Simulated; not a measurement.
A plane-wave DFT run (scalar-relativistic PAW potentials unless the input names others): input and command.

```yaml
crystal:
  lattice:
    - [3.8197499996, 0.0, 0.0003424137]
    - [0.0, 3.8197500149, 0.0]
    - [-1.9096964109, 0.0, 1.9962531503]
  atoms:
    - { symbol: Pt, position: [0.0, 0.0, 0.0] }
    - { symbol: Pt, position: [0.5, 0.5, 0.0] }
basis:
  ecutwfc: 420
kpoints:
  mp_grid: { grid: [1, 1, 1] }
hamiltonian:
  xc: lda
scf:
  occupations: { method: gaussian, width: 0.1 }
  max_iter: 50
output:
  forces: true
  eigenvalues: true
  stress: true
```

```bash
dft run input.yaml --threads 4 --pin off --max-ram 8192MiB --backend cpu --events-out ev --progress --plain --runs-dir out
```

Abridged log:
```
Basis set: ecut = 420 eV, 573 PW (Γ)
Bands: 22, of which v1, the nominal top of the filled ones, is band 18 counted from 1 (17 counted from 0)
Symmetry: 8 space group operations
k-points: 1
SCF iter   1: F=—  HF=-24492.802291 eV  |F-HF|=—  |Δ(HF+E_count)|=         —  Δρ=1.55e-1  dr2=3.76e0  ethr=1.77e-3  ⟨swp⟩=5.0  Hψ=80  notcnv=0
SCF iter   2: F=—  HF=-24491.430516 eV  |F-HF|=—  |Δ(HF+E_count)|=    1.37e0  Δρ=8.64e-2  dr2=7.02e-1  ethr=1.77e-3  ⟨swp⟩=2.0  Hψ=50  notcnv=0
SCF iter   3: F=—  HF=-24491.447550 eV  |F-HF|=—  |Δ(HF+E_count)|=   1.70e-2  Δρ=7.54e-2  dr2=4.67e-1  ethr=1.77e-3  ⟨swp⟩=3.0  Hψ=34  notcnv=0
SCF iter   4: F=—  HF=-24491.362070 eV  |F-HF|=—  |Δ(HF+E_count)|=   8.55e-2  Δρ=5.87e-2  dr2=2.68e-1  ethr=1.30e-3  ⟨swp⟩=2.0  Hψ=23  notcnv=0
SCF iter   5: F=—  HF=-24491.334476 eV  |F-HF|=—  |Δ(HF+E_count)|=   2.76e-2  Δρ=2.81e-2  dr2=6.69e-2  ethr=7.43e-4  ⟨swp⟩=1.0  Hψ=30  notcnv=0
SCF iter   6: F=—  HF=-24491.332908 eV  |F-HF|=—  |Δ(HF+E_count)|=   1.57e-3  Δρ=2.66e-2  dr2=5.62e-2  ethr=1.86e-4  ⟨swp⟩=1.0  Hψ=22  notcnv=0
SCF iter   7: F=—  HF=-24491.326973 eV  |F-HF|=—  |Δ(HF+E_count)|=   5.93e-3  Δρ=5.35e-3  dr2=2.40e-3  ethr=1.56e-4  ⟨swp⟩=1.0  Hψ=22  notcnv=0
SCF iter   8: F=—  HF=-24491.327069 eV  |F-HF|=—  |Δ(HF+E_count)|=   9.58e-5  Δρ=6.38e-3  dr2=3.16e-3  ethr=6.67e-6  ⟨swp⟩=1.0  Hψ=22  notcnv=0
SCF iter   9: F=—  HF=-24491.326829 eV  |F-HF|=—  |Δ(HF+E_count)|=   2.40e-4  Δρ=3.00e-3  dr2=6.99e-4  ethr=6.67e-6  ⟨swp⟩=1.0  Hψ=22  notcnv=0
SCF iter  10: F=—  HF=-24491.326760 eV  |F-HF|=—  |Δ(HF+E_count)|=   6.83e-5  Δρ=4.14e-4  dr2=1.32e-5  ethr=1.94e-6  ⟨swp⟩=1.0  Hψ=22  notcnv=0
SCF iter  11: F=—  HF=-24491.326724 eV  |F-HF|=—  |Δ(HF+E_count)|=   3.64e-5  Δρ=2.38e-5  dr2=3.72e-8  ethr=2.78e-10  ⟨swp⟩=6.0  Hψ=90  notcnv=0
SCF iter  12: F=-24491.326724 eV  HF=-24491.326724 eV  |F-HF|=4.68e-9  |Δ(HF+E_count)|=   1.66e-9  Δρ=9.31e-6  dr2=7.40e-9  ethr=1.03e-10  ⟨swp⟩=2.0  Hψ=66  notcnv=0
SCF 1 converged in 12 iterations: F = -24491.326724 eV  dr2 = 7.40e-9
SCF converged after 12 iterations
Free energy (F): -24491.326724 eV
Harris-Foulkes:  -24491.326724 eV  (|F-HF|=4.68e-9)
Internal energy: -24491.203541 eV  (E = F + TS)
E sigma→0 (E₀):  -24491.265132 eV
Entropy (-TS):   -0.123183 eV (-61.592 meV/atom)
Fermi energy:    25.753372 eV
--- Forces (eV/Å), atoms counted from 1 ---
  atom   1  Pt     0.00000000     0.00000000     0.00000000
  atom   2  Pt     0.00000000     0.00000000     0.00000000
--- Stress (GPa, compression-positive) ---
       23.091009       0.000000      -0.094687
        0.000000      31.807903       0.000000
       -0.094701       0.000000      98.486413
  P = ⅓ Tr σ = 51.1284 GPa (511.284 kbar)
```

Question: Find the fault.

Answer: The fault is one k-point for a small cell (kpoints.mp_grid.grid: [9, 9, 17] → [1, 1, 1], the first being the value of the sound run). Setting it back cures it. The run converged all the same, with an energy at zero smearing 655 meV/atom below the reference's, pressure 51.13 GPa, largest force 0.000 eV/Å, gap on the mesh 0.10 eV, so convergence alone doesn't show that an input is right. A reference run from the same start on usual settings converged with pressure 4.49 GPa, largest force 0.000 eV/Å, no gap on the mesh.

The run took 0.42 s on 4 threads of Intel(R) Xeon(R) Platinum 8259CL CPU @ 2.50GHz (Skylake/Cascade Lake), on a shared host, peak memory 0.31 GiB.